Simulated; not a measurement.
SrSn₂As₂: all-electron results

```
Sr Sn As
1.0
     2.10200    1.21359    8.90867
    -2.10200    1.21359    8.90867
     0.00000   -2.42718    8.90867
Sr Sn As
1 2 2
Direct
  0.00000 0.00000 0.00000
  0.20860 0.20860 0.20860
  0.79140 0.79140 0.79140
  0.40736 0.40736 0.40736
  0.59264 0.59264 0.59264
```

Atom numbers follow the list: Sr1, Sn2, Sn3, As4, As5.

The cell is COD entry 1008735, as deposited and not checked against the literature; nothing was relaxed.

Spin–orbit coupling is left out, though it moves levels of the heavy atoms by tenths of an eV or more.

Methods: DFT, PBE, all-electron LAPW, scalar-relativistic; DFT, PBE, PAW with the program's default frozen-core files, scalar-relativistic.

For LAPW: a Γ-centred 8×8×8 k mesh, Fermi–Dirac smearing of 0.03 eV, basis error target 0.5 meV/atom, no spin polarisation. PAW takes a cutoff of 420 eV at this cell. The runs share mesh, smearing and spin set-up. Values come from LAPW unless marked.

```json
{
 "Löwdin charges (with 0.35 e of the cell spilling out of the atomic basis, so their sizes and signs hang on that basis)": "Sr1 1.58, Sn2 0.16, As4 -0.77 e",
 "Volume per atom": "27.27 Å³"
}
```

Question: Give the computed value. Stress xx, yy, zz (compression positive).

Answer: 2.66, 2.66, 2.04 GPa.

Question: Band gap: what does the calculation give?

Answer: 0.09 eV, indirect from Γ to L (0.5, 0, 0) (the direct gap is only 0.02 eV larger) (so small a gap may close at points that the mesh and path miss).

Question: Give the computed value. Bader charges (from the PAW run).

Answer: Sr1 +1.34, Sn2 +0.48, As4 -1.15 e.

Question: Predict this quantity. Pressure at this cell.

Answer: 2.46 GPa.

Question: Smallest direct gap on the path: what does the calculation give?

Answer: 0.12 eV.

Question: Largest force: what does the calculation give?

Answer: 0.157 eV/Å on As4.

Cost: of two timed runs behind this (inputs of 5 atoms), the shorter took 38 s of wall time and the longer 1.9 min, on 2 threads (processor not recorded). The program was a development build.
